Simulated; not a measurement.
KCrO2 under changes of volume

One of the cells (11.967 Å³/atom); the others are scaled copies at fixed shape and fractional positions:

```
Cr K O
1.0
     1.52212    0.87880    5.96407
    -1.52212    0.87880    5.96407
     0.00000   -1.75760    5.96407
Cr K O
1 1 2
Direct
  0.50000 0.50000 0.50000
  0.00000 0.00000 0.00000
  0.77590 0.77590 0.77590
  0.22410 0.22410 0.22410
```

- Program: an electronic-structure code
- Functional: PBE
- Potentials or basis: built-in PAW
- Cutoff: 420 eV (not typed: the program's choice for these potentials)
- k mesh: 10 × 10 × 10
- Occupations: fermi-dirac, width 0.05 eV
- Spin: collinear spin, ferromagnetic start
- Starting moments: [3.0, 0.0, 0.0, 0.0] μB

```csv
volume (Å³/atom),energy over the lowest point (meV/atom),pressure (GPa),gap on the mesh (eV),largest force (eV/Å)
11.249,?,?,?,?
11.488,23.97,10.3,1.05,0.127
11.727,11.22,6.8,1.13,0.016
11.967,3.41,3.7,1.21,0.148
12.206,0.00,0.9,1.28,0.269
12.445,0.54,-1.6,1.35,0.381
12.685,4.65,-3.8,1.41,0.484
```

Problem. What does the run at 11.249 Å³/atom give?

Solution. Energy over the lowest point 42.14 meV/atom; pressure 14.1 GPa; gap on the mesh 0.97 eV; largest force 0.282 eV/Å.

Worked out: A Birch-Murnaghan fit of order 3 (a polynomial in V^(-2/3)) to the other rows has its minimum at 12.29 Å³/atom with B0 = V·E''(V) = 131 GPa and B' = 4.7 at fixed shape and positions, which overstates the stiffness. It gives 42.20 meV/atom at 11.249 Å³/atom, against the run's 42.14, and -dE/dV = 14.2 GPa, against 14.1. A straight line through the other rows of the gap, of slope 3.65 eV per unit of ln V, extrapolates to 0.98 eV, against the run's 0.97.

Energies are extrapolated to zero smearing.

Caveats: a cell with one magnetic atom can't hold antiferromagnetic order, which such compounds often take.

A mesh can miss the band edges.

Timing: 6 timed runs behind this (PBE single point; inputs of 4 atoms) took 9.7 to 14 s of wall time each (median 10 s), on 2 threads of Arm Neoverse V1. Launch command: `dft run input.yaml --threads 2 --pin off --max-ram 5120MiB --backend cpu --events-out ev --progress --plain --runs-dir out`. The hosts were shared with other jobs. The program was a development build.
